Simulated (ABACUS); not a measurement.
Crystal: BaF2 (Frankdicksonite).

```
Ba F
1.0
     0.00000    3.10005    3.10005
     3.10005    0.00000    3.10005
     3.10005    3.10005    0.00000
Ba F
1 2
Direct
  0.00000 0.00000 0.00000
  0.75000 0.75000 0.75000
  0.25000 0.25000 0.25000
```

```yaml
Program: ABACUS 3.10.1
Task: relaxation of cell and atoms
Functional: PBEsol
Potentials_or_basis: PseudoDojo NC SR 0.5 PBE standard
Cutoff: 1143 eV
Density_cutoff: 4572 eV
Basis: plane waves
k_mesh: 6 × 6 × 6
Occupations: fermi-dirac, width 0.05 eV
Spin: no spin polarisation
```

At the start: pressure -1.8 GPa; volume 19.86 Å³/atom.

Q: Where does the relaxation end?

A: Over 3 steps the energy falls by 3.4 meV/atom and the volume is 19.26 Å³/atom (-3.0 %); space group Fm-3m (No. 225, to 0.05 Å).

The path:
```
step  energy change (eV)  largest force (eV/Å)  pressure (GPa)  volume (Å³)
   1              0.0000                0.0000           -1.76        59.58
   2             -0.0101                0.0000            0.15        57.65
   3             -0.0102                0.0000            0.00        57.79
```

Final structure:
```
CELL_PARAMETERS angstrom
0.00000 3.06862 3.06862
3.06862 0.00000 3.06862
3.06862 3.06862 0.00000
ATOMIC_POSITIONS crystal
Ba 0.00000 0.00000 0.00000
F 0.75000 0.75000 0.75000
F 0.25000 0.25000 0.25000
```

Caveat: the potentials were made for another functional, which shifts forces and pressure.

Time and hardware: the PBEsol cell relaxation behind this (3 atoms in its input) took 9.1 s on 4 MPI ranks of AMD EPYC 9R45 (Zen 5). The host was shared with other jobs, which can slow a run.
